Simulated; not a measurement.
Bicrystals of relaxed bulk TiC (Fm-3m, 10.17 Å³/atom, gap on the mesh 0.00 eV): one grain is mirrored in the boundary plane and shifted (fractions of the plane's cell), where said the two species change places in it, close atoms are joined, tilt boundaries are opened by 0.15 Å, then atoms and the cell's height are relaxed. Energies are the mean of the cell's two boundaries over the bulk on a matched mesh; other shifts may lie lower.

All numbers below come from DFT PBE, scalar-relativistic, plane waves, PAW.

Cutoff 420 eV, Gaussian smearing of 0.10 eV, energies at zero smearing, symmetry of each start kept, no spin polarisation.

```tsv
start	atoms	k mesh	boundary energy (mJ/m²)	boundary energy on a denser mesh (mJ/m²)	excess width (Å)	gap on the mesh (eV)	denser mesh
Σ3 (111), mirror on a plane, shift [0, 0]	24	12×12×2	900	889	-0.03	0	21×21×4
Σ3 (111), mirror on a plane, shift [0, 0], species swapped	24	12×12×2	4851	-	0.42	0	-
```

Small energy differences in metals hang on the k mesh (about 10 mJ/m² or 1 to 2 meV/atom on the mesh of the relaxation).

Cost: 2 runs of about 52 core-minutes in all, on Arm Neoverse V1 (shared hosts).